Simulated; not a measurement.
Runs of the program on GdPd3. Symmetry: Pm-3m, No. 221, cubic system. Conventional cell: a = 4.080 Å, b = 4.080 Å, c = 4.080 Å, α = 90.00°, β = 90.00°, γ = 90.00°. Gd (site symmetry m-3m) is surrounded by 12 Pd at 2.88 Å. Pd (site symmetry 4/mmm) is surrounded by 4 Gd at 2.88 Å and 8 Pd at 2.88 Å.

| task | level | cell | k mesh | gap on the mesh (eV) | pressure (GPa) | moment (μB) | relaxed volume (Å³/atom) |
| --- | --- | --- | --- | --- | --- | --- | --- |
| relaxation of cell and atoms | BLYP+D4 | relaxed | 7 × 7 × 7 | - | 0.0 | 7.03 | 17.83 |
| phonons | PBEsol | as given | 5 × 5 × 5 | none | - | 7.12 | - |
| relaxation of cell and atoms | revPBE+D4 | relaxed | 7 × 7 × 7 | none | 0.0 | (b) | 17.35 |
| relaxation of cell and atoms | BLYP+D3(BJ) | relaxed | 7 × 7 × 7 | - | 0.0 | (a) | 16.97 |

Alike in all rows: potentials or basis built-in PAW; spin collinear, ferromagnetic start; cutoff (eV) 420; smearing fermi-dirac 0.05 eV.

Fill in the values left out.

(a) 7.02; (b) 7.04.

Caveats: spin-orbit coupling is left out, which moves the levels of the heavy elements; without U or exact exchange the f levels are misplaced, which can close gaps and shift moments and volumes; the PAW data sets come from PBE, with cores solved anew for the run's functional, which leaves a small shift of forces and pressure; the plane-wave basis is chosen anew once the cell has moved, so the energies of steps on either side of that aren't comparable (some runs); pairwise dispersion overbinds metals, which lowers pressure and volume (some runs).

A k mesh can miss the band edges, and the runs leave out spin-orbit coupling on Gd, Pd.

A gap of «none» marks a metal or a gap under the smearing width.

Runs at the PBE level aren't shown here.

Wall-clock times: BLYP+D3(BJ) cell relaxation (4 atoms), 10 s; revPBE+D4 cell relaxation (4 atoms), 15 s; BLYP+D4 cell relaxation (4 atoms), 16 s; PBEsol phonon run, 24 s. They ran on 2 threads of AMD EPYC 7R13 (Zen 3) or Intel Xeon Platinum 8488C (Sapphire Rapids). Launch command: `dft run input.yaml --threads 2 --pin off --max-ram 5632MiB --backend cpu --events-out ev --progress --plain --runs-dir out`. Each time covers all that its run computed. The hosts were shared, and the program was a development build.
